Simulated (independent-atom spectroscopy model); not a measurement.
**Ca₂CdAs₂: microprobe k-ratios**

Material: Ca₂CdAs₂, density 4.47 g/cm³ (from a cell in the Crystallography Open Database). k-ratios are calculated against notional pure-element standards by Monte Carlo with 8000 tracks; absorption is included, secondary fluorescence is not, and H to Be give no line.

Input settings:

```yaml
task: "epma"
elements: ["Ca", "Cd", "As"]
counts: [2, 1, 2]
density: 4.47   # g/cm^3
beam_energy: 20.0   # keV
take_off_angle: 52.5   # deg
```

Beam 20 keV at normal incidence, take-off angle 52.5°.

```tsv
line	mass share (%)	k-ratio	k / mass fraction	escaping fraction	mean depth (nm)
Ca Kα	23.4	0.227	0.97	0.82	580
Cd Lα	32.8	0.292	0.89	0.82	590
As Lα	43.8	0.297	0.68	0.47	650
```

Run: 0.85 s of CPU time on 1 thread of Intel(R) Xeon(R) Processor @ 2.60GHz (shared host), peak memory 0.87 GiB. The time includes the standards where they had not yet been cached.
